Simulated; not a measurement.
Runs of the program on CrAgS2. Symmetry: R3m, No. 160, trigonal system. Conventional cell: a = 3.497 Å, b = 3.497 Å, c = 20.481 Å, α = 90.00°, β = 90.00°, γ = 120.00°. Ag (site symmetry 3m) has 4 S at 2.36 to 2.71 Å as nearest neighbours. Cr (site symmetry 3m) has 6 S at 2.39 to 2.45 Å as nearest neighbours. S (site symmetry 3m) is surrounded by 3 Cr at 2.45 Å and 3 Ag at 2.71 Å. S (site symmetry 3m) is surrounded by 1 Ag at 2.36 Å and 3 Cr at 2.39 Å.

| level | U | gap on the mesh (eV) | pressure (GPa) | moment (μB) | largest force (eV/Å) |
| --- | --- | --- | --- | --- | --- |
| PBEsol | - | 0.64 | -3.7 | 3.00 | (b) |
| PBEsol+U | Ag d U = 2 eV, Cr d U = 2 eV | 0.80 | -1.5 | 3.00 | 0.47 |
| PBEsol+U | Ag d U = 6 eV, Cr d U = 6 eV | 0.39 | 3.0 | 3.00 | (a) |
| PBEsol+U | Ag d U = 4 eV, Cr d U = 4 eV | 0.63 | 0.6 | 3.00 | (c) |

Alike in all rows: task density of states; potentials or basis all-electron LAPW, scalar-relativistic; spin collinear, ferromagnetic start; cell as given; k mesh 9 × 9 × 9; cutoff (eV) 265; smearing fermi-dirac 0.05 eV; basis error allowed 0.002 eV/atom.

**Question.** Estimate the missing entries.

**Answer.** (a) 0.55; (b) 0.58; (c) 0.50.

Caveats: an odd mesh through Γ misses points on the zone boundary, where band edges often lie; a cell with one magnetic atom can't hold antiferromagnetic order, which such compounds often take; the density of states is complete only up to the lowest level of the last band computed; the magnetic state may not be the lowest (some runs); U is the effective U less J, on atomic orbitals that reach past the spheres (some runs).

A k mesh can miss the band edges, and the runs leave out spin-orbit coupling on Ag.

Run times: 4 timed runs behind this (inputs of 4 atoms) needed 65 s to 1.9 min of wall time each, on 4 threads of Arm Neoverse V2. Launch command: `dft run input.yaml --threads 4 --pin off --max-ram 12288MiB --backend cpu --events-out ev --progress --plain --runs-dir out`. The hosts were shared with other jobs. The program was a development build.
